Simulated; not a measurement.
Does relaxation matter for the field gradients of WO3 with vanadium replacing W?

Start: a supercell of WO3 (space group Pm-3m) built from a computed structure from the Materials Project (it need not be an observed phase), with all atoms left at the host's positions.

```
V W O
1.0
     7.61241    0.00000    0.00000
     0.00000    7.61241    0.00000
     0.00000    0.00000    7.61241
V W O
1 7 24
Direct
  0.00000 0.00000 0.00000
  0.00000 0.00000 0.50000
  0.00000 0.50000 0.00000
  0.00000 0.50000 0.50000
  0.50000 0.00000 0.00000
  0.50000 0.00000 0.50000
  0.50000 0.50000 0.00000
  0.50000 0.50000 0.50000
  0.00000 0.00000 0.25000
  0.00000 0.00000 0.75000
  0.00000 0.50000 0.25000
  0.00000 0.50000 0.75000
  0.50000 0.00000 0.25000
  0.50000 0.00000 0.75000
  0.50000 0.50000 0.25000
  0.50000 0.50000 0.75000
  0.00000 0.25000 0.00000
  0.00000 0.25000 0.50000
  0.00000 0.75000 0.00000
  0.00000 0.75000 0.50000
  0.50000 0.25000 0.00000
  0.50000 0.25000 0.50000
  0.50000 0.75000 0.00000
  0.50000 0.75000 0.50000
  0.25000 0.00000 0.00000
  0.25000 0.00000 0.50000
  0.25000 0.50000 0.00000
  0.25000 0.50000 0.50000
  0.75000 0.00000 0.00000
  0.75000 0.00000 0.50000
  0.75000 0.50000 0.00000
  0.75000 0.50000 0.50000
```

Atom numbers follow the list; atoms alike are taken as one site, whose name carries the number of the first.

All values are calculated (DFT, PBE, plane waves and PAW, scalar-relativistic, 420 eV cutoff, Γ-centred 3×3×3 k-points, Fermi–Dirac smearing 0.01 eV, cell charge -1), not measured.

The largest force at the start is 0.52 eV/Å. Relaxing the ions at fixed cell moves them by 0.009 Å at most (atom 12, O) and 0.006 Å rms.

```
site  atom  moved (Å)                        first shell before                         first shell after  V_zz before (10²¹ V/m²)  η before
   V     1      0.000                             6 O at 1.90 Å                             6 O at 1.90 Å                     0.00         –
  W2     2      0.000                             6 O at 1.90 Å                             6 O at 1.91 Å                    -4.55      0.00
  W4     4      0.000                             6 O at 1.90 Å                        6 O at 1.89–1.91 Å                     3.78      0.00
  O9     9      0.005  1 V at 1.90 Å, 1 W at 1.90 Å, angle 180°  1 V at 1.90 Å, 1 W at 1.91 Å, angle 180°                     3.46      0.00
 O11    11      0.009                 2 W at 1.90 Å, angle 180°            2 W at 1.89–1.91 Å, angle 180°                     3.32      0.52
 O15    15      0.004                 2 W at 1.90 Å, angle 180°            2 W at 1.90–1.91 Å, angle 180°                     3.30      0.00
```

Question: How do the gradients change?

Answer: 

```
site  atom  V_zz after  η after  change of V_zz
   V     1        0.00        –            0.00
  W2     2       -5.42     0.00           -0.87
  W4     4        7.07     0.00           +3.29
  O9     9        3.46     0.00            0.00
 O11    11        3.30     0.57           -0.02
 O15    15        3.35     0.00           +0.05
```

The largest change of V_zz is on W4, from 3.78 to 7.07. In per cent, |V_zz| changes by +19 to +87 on W, -1 to +2 on O (all sites that start above 0.5). Other sites without a gradient aren't listed.

The defect repeats with the cell of 32 atoms, so it feels its images: sites between two images don't show the values beside a lone defect, and zeros or small values of η there can come from the images' arrangement. O carries a gradient in the pure host already, so the values there aren't the defect's effect alone. This high-symmetry form of WO3 is unstable when cold, to off-centring of W and tilts of the octahedra. The symmetry of the cell holds that distortion back, wholly or in part, and it would change the field gradients, the more the larger the distortion. A uniform background compensates the cell's charge. Without spin–orbit coupling the gradients at and beside W can be off by some per cent, at some sites by more.
Before: The neighbours have not yet relaxed around the defect (largest force 0.52 eV/Å), so a real crystal will differ.
After: The relaxation keeps the site symmetry m-3m of the start, so the impurity can't leave its site; a start off the site could end lower.

Of two timed runs behind this (inputs of 32 atoms), the shorter took 47 s of wall time and the longer 79 s, on one thread of Arm Neoverse V1. Launch command: `dft run input.yaml --threads 1 --pin off --max-ram 3072MiB --backend cpu --events-out ev --progress --plain --runs-dir out`. The machines were shared with other jobs. The program was a development build.
